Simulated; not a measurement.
An input for TiO$_{2}$

System: TiO$_{2}$, an experimental structure (space group I4_1/amd); the cell holds 6 atoms. Sizeable forces remain on the atoms, so the positions aren't those of the computed minimum. The computed pressure is over 10 GPa in size, so the cell is far from the computed equilibrium volume. Source: COD entry 2310710; the sample's temperature and pressure aren't taken into account, and it need not be the stable phase.

Computed with DFT, r2SCAN, PAW, plane waves, scalar-relativistic (development build ahead of 0.2.0).

```yaml
crystal:
  lattice:
    - [-1.936, 1.936, 4.808]
    - [1.936, -1.936, 4.808]
    - [1.936, 1.936, -4.808]
  atoms:
    - { symbol: Ti, position: [0.0, 0.0, 0.0], spin: 1.0 }
    - { symbol: Ti, position: [0.75, 0.25, 0.5], spin: 1.0 }
    - { symbol: O, position: [0.7868, 0.7868, 0.0] }
    - { symbol: O, position: [0.5368, 0.0368, 0.5] }
    - { symbol: O, position: [0.9632, 0.4632, 0.5] }
    - { symbol: O, position: [0.2132, 0.2132, 0.0] }
magnetization:
  spin_polarized: true
hamiltonian:
  xc: r2scan
  pseudopotentials: { kind: paw }
basis:
  ecutwfc: 500
kpoints:
  mp_grid: { grid: [5, 5, 7] }
scf:
  occupations: { method: fixed }
  lower_state_search: "off"
  max_iter: 70
output:
  forces: true
  stress: true
```

Gaps of semilocal functionals run low against measured ones. Only one magnetic start was run, with no search, so the state need not be the lowest.

Launched as:
```sh
dft run input.yaml --threads 2 --pin off --max-ram 5120MiB --backend cpu --events-out ev --progress --plain --runs-dir out
```

Machine: 2 threads of Arm Neoverse V2, with other jobs on the host.

Problem. Does the program run this input?

Solution. No, it refuses it: inconsistent input (scf.occupations.method, magnetization): a σ = 0 step fill (method: fixed, or a smearing width below the step floor) with no hard lock on the total moment puts the same N_el/2 bands in each spin channel, which gives a total moment of zero, but the starting moments sum to +2.0000 μB; make the starting moments (crystal.atoms[].spin / magnetization.per_species / magnetization.initial_magnetization) sum to zero, or set magnetization.spin_locking.lock_magnetization: hard with an even integer magnetization.initial_magnetization, or use a smearing method with a finite width, such as fermi_dirac

Problem. What has to change?

Solution. The setting at fault is “fixed occupations”: with Fermi–Dirac smearing of 0.02 eV and the automatic number of bands the same cell converges in 17 iterations, non-magnetic, a gap of 2.18 eV on the k-mesh. Changes that cure it: Fermi–Dirac smearing of 0.1 eV (17 iterations, free energy unchanged, zero-width estimate unchanged).
